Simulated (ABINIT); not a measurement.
**CaF2 (Fluorite) in ABINIT: the effect of exchange share**

The system is CaF2 (Fluorite).

```
CELL_PARAMETERS angstrom
0.00000 2.73100 2.73100
2.73100 0.00000 2.73100
2.73100 2.73100 0.00000
ATOMIC_POSITIONS crystal
Ca 0.00000 0.00000 0.00000
F 0.75000 0.75000 0.75000
F 0.25000 0.25000 0.25000
```

Alike in all runs:

* Program: ABINIT 10.8.3 (patched build)
* Task: single point
* Functional: HSE06
* Potentials or basis: SG15 NC PBE v1.2
* Cutoff: 952 eV
* k mesh: 3 × 3 × 3
* Occupations: fermi-dirac, width 0.05 eV
* Spin: no spin polarisation
* Share of exact exchange: 0.5
* Most SCF steps: 60

Question: One run gave: gap on the mesh 7.84 eV; pressure 0.3 GPa. Which exchange share did it use?
A. 0.35
B. 0.25
C. 0.5
D. 0.05
E. 0.15

Answer: D.

```tsv
exchange share	gap on the mesh (eV)	pressure (GPa)
0.25	9.47	-1.6
0.05	7.84	0.3
0.15	8.65	-0.6
0.35	10.30	-2.6
0.5	11.57	-4.0
```

Caveats: all runs use coarse meshes; exact exchange is summed on a coarse mesh, which widens gaps by tenths of an eV; Libxc's HSE differs a little from that of other programs; the potentials were made for another functional, which shifts forces and pressure; an odd mesh through Γ misses points on the zone boundary, where band edges often lie.

Run times: 5 timed runs behind this (HSE06 single point; inputs of 3 atoms) took 4.1 to 12 min of wall time each (median 7 min), on 4 MPI ranks of Arm Neoverse V1. Launch command: `mpirun --bind-to none -np 4 abinit run.abi > log 2>&1`. The hosts were shared with other jobs, which can slow a run.
